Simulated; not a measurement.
## TaC: equation of state with r2SCAN

Crystal: TaC.

```xyz
2
Lattice="0.0000 2.2230 2.2230 2.2230 0.0000 2.2230 2.2230 2.2230 0.0000" Properties=species:S:1:pos:R:3 pbc="T T T"
Ta    0.0000    0.0000    0.0000
C     2.2230    2.2230    2.2230
```

```json
{"Program": "unnamed code", "Task": "equation of state", "Functional": "r2SCAN", "Potentials or basis": "built-in PAW", "Cutoff": "500 eV", "Density cutoff": "2000 eV", "k mesh": "10 × 10 × 10", "Occupations": "fermi-dirac, width 0.05 eV", "Spin": "no spin polarisation"}
```

* Equilibrium volume: 11.10 Å³/atom
* Bulk modulus: 339 GPa
* Pressure derivative of the bulk modulus: 4.1

Energy against volume, from the lowest point:
| volume (Å³/atom) | energy (meV/atom) |
| --- | --- |
| 10.326 | 63.85 |
| 10.546 | 31.11 |
| 10.766 | 10.31 |
| 10.985 | 0.29 |
| 11.205 | 0.00 |
| 11.425 | 8.49 |
| 11.645 | 24.92 |

All runs of the series together: 11 s on 2 threads of AMD EPYC 7R43 64-Core Processor (Zen 3), on a shared host.

Caveat: the PAW data sets were made with another functional, which shifts forces and pressure a little. Zero-point motion and thermal expansion aren't in these numbers.
